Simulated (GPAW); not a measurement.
Here is a GPAW 26.7.0 calculation.

File run.py:

```python
from ase.dft.bandgap import bandgap
from ase.io import read, write
from ase.units import Bohr, GPa
from gpaw import GPAW, PW
from gpaw.elf import elf_from_dft_calculation

atoms = read('POSCAR')

calc = GPAW(mode=PW(600),
            xc='revPBE',
            kpts={'size': (9, 9, 4), 'gamma': True},
            occupations={'name': 'fermi-dirac', 'width': 0.05},
            nbands=25,
            convergence={'density': 1e-05, 'energy': 1e-05},
            maxiter=150,
            txt='gpaw.txt')
atoms.calc = calc
energy = atoms.get_potential_energy()
forces = atoms.get_forces()
stress = atoms.get_stress()
calc.write('gs.gpw')
write('result.traj', atoms)
print(f'Energy: {energy:.6f} eV')
print('Forces (eV/A):')
print(forces.round(4))
print('Stress (GPa):', (stress / GPa).round(3))
print('Fermi level:', round(calc.get_fermi_level(), 4), 'eV')
print(f'Gap: {bandgap(calc)[0]:.4f} eV, direct: {bandgap(calc, direct=True)[0]:.4f} eV')

# fields on the real-space grid
write('density.cube', atoms, data=calc.get_pseudo_density() * Bohr**3)
write('potential.cube', atoms, data=calc.get_electrostatic_potential())
write('elf.cube', atoms, data=elf_from_dft_calculation(calc).data)

path = atoms.cell.bandpath('GMKGALHA,LM,KH', npoints=80, eps=1e-4)
bs_calc = calc.fixed_density(kpts=path, symmetry='off', nbands=41,
                             convergence={'bands': 'CBM+6.0', 'eigenstates': 1e-6}, txt='bands.txt')
bs = bs_calc.band_structure()
bs.write('bs.json')
print(f'Gap on the path: {bandgap(bs_calc)[0]:.4f} eV')
```

The input POSCAR:

```
TaSe2
1.0
    3.5098476785      0.0000000000      0.0000000000
   -1.7549238393      3.0396172530      0.0000000000
    0.0000000000      0.0000000000      6.5995988500
Ta Se
1 2
Direct
    0.0000000000      0.0000000000      0.0000000000
    0.3333333333      0.6666666667      0.2466072700
    0.6666666667      0.3333333333      0.7533927300
```

Potentials or basis: the program's PAW data sets (release 1.2.1) made for this functional, pw.

Command:

```sh
$ OMP_NUM_THREADS=1 python run.py
```

Q: Predict the pressure.

A: 3.1 GPa.

Q: What does it give for the band gap along the path?

A: None (metal or under the smearing width).

Q: What does it give for the largest force?

A: 0.408 eV/Å.

Levels at the corners of the path, in eV from the Fermi level:
```csv
point,band 10,band 11,band 12,band 13,band 14,band 15
Γ,-1.34,-0.16,-0.16,-0.02,0.15,0.15
M,-3.31,-3.04,-1.68,-0.86,2.08,2.58
K,-3.40,-3.40,-3.11,1.24,1.77,1.77
Γ,-1.34,-0.16,-0.16,-0.02,0.15,0.15
A,-3.15,-0.25,-0.25,0.14,0.14,0.70
L,-3.39,-2.20,-1.50,-1.15,2.08,2.58
H,-3.47,-3.24,-3.24,1.26,1.27,1.27
A,-3.15,-0.25,-0.25,0.14,0.14,0.70
L,-3.39,-2.20,-1.50,-1.15,2.08,2.58
M,-3.31,-3.04,-1.68,-0.86,2.08,2.58
K,-3.40,-3.40,-3.11,1.24,1.77,1.77
H,-3.47,-3.24,-3.24,1.26,1.27,1.27
```

Caveat: spin-orbit coupling is left out, which moves the levels of the heavy elements; this functional lacks dispersion, which binds the layers, so the pressure and a relaxed spacing across them are unreliable.

The revPBE band structure behind this (3 atoms in its input) took 74 s of wall time on one thread of Arm Neoverse V2. The host was shared, so the time is rough.
